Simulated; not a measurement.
Clean, relaxed (111) surface of HfN, space group Fm-3m (No. 225) (top face towards +c; atoms held fixed, by place in the list: 1, 2, 3):

```
CELL_PARAMETERS angstrom
3.18308 0.00000 0.00000
-1.59154 2.75663 0.00000
0.00000 0.00000 24.79692
ATOMIC_POSITIONS crystal
N 0.33333 0.66667 0.34278
Hf 0.66667 0.33333 0.39519
N 0.00000 0.00000 0.44759
Hf 0.33333 0.66667 0.50060
N 0.66667 0.33333 0.54856
Hf 0.00000 0.00000 0.61445
N 0.33333 0.66667 0.64628
```

Level of theory: DFT PBEsol, scalar-relativistic, plane waves, PAW. Cutoff 420 eV; k points 9×9×1 on the computed 7-atom cell (Γ-centred); Gaussian smearing, width 0.10 eV; no spin polarisation. A dipole correction removes the field between periodic images along c.

C (atom) is put at the hollow (N-Hf) at (0.67, 0.33) site, one adsorbate per 8.8 Å², and relaxed. The adsorption energy is E(slab + adsorbate) − E(slab) − E(free adsorbate, spin-polarised where open-shell). Heights count from the highest slab atom after relaxation. Bonded neighbours lie within 1.25 times the sum of covalent radii (1.35 for H) and, on that scale, within 12 % of the closest. With the adsorbate the cell is lengthened along c to keep the vacuum.

**Question.** How strongly does it bind, and where does its anchoring atom end?

**Answer.** -2.32 eV; at (0.67, 0.33), 3 bonded neighbours (Hf), largest slab move 0.5 Å.

**Question.** How high does its anchoring atom sit over the highest slab atom, and what is the shortest contact with the surface?

**Answer.** 0.07 Å; C–N 1.84 Å.

**Question.** The clean face has a work function of 6.23 eV. How does the adsorbate change it?

**Answer.** By -0.40 eV.

Each end is the local minimum or symmetric point that its start leads to. The slab is only 7.8 Å thick, so the energies aren't converged with thickness.

For at least one of the starts the bottom face's work function also shifts by over 0.1 eV: the slab is too thin to screen the adsorbate, so the work functions aren't converged with thickness.

The adsorbed runs have no spin polarisation, so weakly bound open-shell ends lie too high.

Wall times, where recorded: PBEsol cell relaxation (2 atoms), 10 s on 2 threads; PBEsol single point, 86 s on 4 threads; PBEsol relaxation (4 runs, 7 to 8 atoms), 36 s to 5.4 min each on 2 threads. They ran on various Arm Neoverse and Intel Xeon processors (where recorded). Launch command of the longest: `dft run input.yaml --threads 2 --pin off --max-ram 5120MiB --backend cpu --events-out ev --progress --plain --runs-dir out`. The times give a sense of scale, and aren't a controlled comparison. Some hosts were shared, so the times are rough. The program was a development build.
